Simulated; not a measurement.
**A run on Zr₃Si₂ that went wrong**

The input below was meant for crystalline Zr₃Si₂, with PBE, plane waves and PAW.

```yaml
crystal:
  lattice:
    - [7.10277134, 0.0, 0.0]
    - [0.0, 7.10277134, 0.0]
    - [0.0, 0.0, 3.71373656]
  atoms:
    - { symbol: Zr, position: [0.17407467, 0.67407467, 0.5] }
    - { symbol: Zr, position: [0.82592533, 0.32592533, 0.5] }
    - { symbol: Zr, position: [0.32592533, 0.17407467, 0.5] }
    - { symbol: Zr, position: [0.67407467, 0.82592533, 0.5] }
    - { symbol: Zr, position: [0.0, 0.0, 0.0] }
    - { symbol: Zr, position: [0.5, 0.5, 0.0] }
    - { symbol: Si, position: [0.62185435, 0.12185435, 0.0] }
    - { symbol: Si, position: [0.37814565, 0.87814565, 0.0] }
    - { symbol: Si, position: [0.87814565, 0.62185435, 0.0] }
    - { symbol: Si, position: [0.12185435, 0.37814565, 0.0] }
basis:
  ecutwfc: 90
kpoints:
  mp_grid: { grid: [6, 6, 10] }
hamiltonian:
  xc: pbe
scf:
  occupations: { method: gaussian, width: 0.1 }
  max_iter: 82
output:
  forces: true
  stress: true
  eigenvalues: true
```

Command:

```bash
dft run input.yaml --threads 2 --pin off --max-ram 5120MiB --backend cpu --events-out ev --progress --plain --runs-dir out
```

From the log (HF is the Harris–Foulkes energy, dr2 the density residual in eV):

```text
Warning: basis.ecutwfc = 90 eV is below the records' recommended 420 eV, and the density's cutoff is lower with it unless basis.ecutrho_ratio is high enough to keep the records' density cutoff: compare with a run at a higher cutoff
Pseudopotential: Zr, paw, valence charge 12, recommended cutoff 420 eV (normal)
Pseudopotential: Si, paw, valence charge 4, recommended cutoff 420 eV (normal)
Crystal: 10 atoms, lattice volume = 187.356 Å³
Basis set: ecut = 90 eV, 365 PW (Γ), exchange–correlation on 48×48×24 points (8 copies of the dense FFT grid, shifted against one another)
Bands: 54, of which v1, the nominal top of the filled ones, is band 44 counted from 1 (43 counted from 0)
Symmetry: 16 space group operations
Space group: P4/mbm (ITA 127), of the structure as read, at distance tolerance 5.7e-5 Å
k-points: 60 of 360
Initial density: superposition of atomic densities, corrected by the library's trained network
SCF iter   1: HF=-27434.153919 eV  Δρ=2.46e-1  dr2=1.01e2
SCF iter   2: HF=-27401.367734 eV  Δρ=1.50e-1  dr2=3.83e1
SCF iter   3: HF=-27379.219740 eV  Δρ=1.23e-2  dr2=2.91e-1
SCF iter   4: HF=-27379.150308 eV  Δρ=1.80e-3  dr2=7.05e-3
   ...
SCF iter   8: HF=-27379.196679 eV  Δρ=8.12e-5  dr2=1.49e-5
SCF iter   9: HF=-27379.196675 eV  Δρ=9.21e-6  dr2=2.00e-7
SCF iter  10: F=-27379.196674 eV  HF=-27379.196674 eV  Δρ=6.62e-6  dr2=9.61e-8
SCF 1 converged in 10 iterations: F = -27379.196674 eV  dr2 = 9.61e-8
SCF converged after 10 iterations
Free energy (F): -27379.196674 eV
E sigma→0 (E₀):  -27379.181635 eV
Entropy (-TS):   -0.030078 eV (-3.008 meV/atom)
Fermi energy:    14.909514 eV
--- Forces (eV/Å), atoms counted from 1 ---
  atom   1  Zr     0.51193060     0.51193060     0.00000000
  atom   2  Zr    -0.51193060    -0.51193060     0.00000000
  atom   3  Zr    -0.51193060     0.51193060     0.00000000
  atom   4  Zr     0.51193060    -0.51193060     0.00000000
  atom   5  Zr     0.00000000     0.00000000     0.00000000
  atom   6  Zr     0.00000000    -0.00000000     0.00000000
  atom   7  Si    -0.07307678    -0.07307678     0.00000000
  atom   8  Si     0.07307678     0.07307678     0.00000000
  atom   9  Si     0.07307678    -0.07307678     0.00000000
  atom  10  Si    -0.07307678     0.07307678     0.00000000
--- Stress (GPa, compression-positive) ---
       -3.027500       0.000000       0.000000
        0.000000      -3.027500       0.000000
        0.000000       0.000000      -1.168443
  P = ⅓ Tr σ = -2.4078 GPa (-24.078 kbar)
```

**Question.** The run converged, but its numbers aren't those of the intended crystal and state. Why?

**Answer.** The fault is a cutoff far under the potentials' need. The plane waves can't represent the pseudo-wavefunctions. The cure is the recommended cutoff.

Fix (which also takes the iteration limit of the reference run):

```diff
 basis:
-  ecutwfc: 90
+  ecutwfc: 420
 scf:
-  max_iter: 82
```

With the mended input the run converges and gives a largest force of 0.079 eV/Å, a pressure of 0.12 GPa. The faulty run's energy lay 27.60 eV per atom higher.

Time of the mended run: 69 s on 2 threads of AMD EPYC (Zen 3), with other jobs on the host, peak memory 0.76 GiB.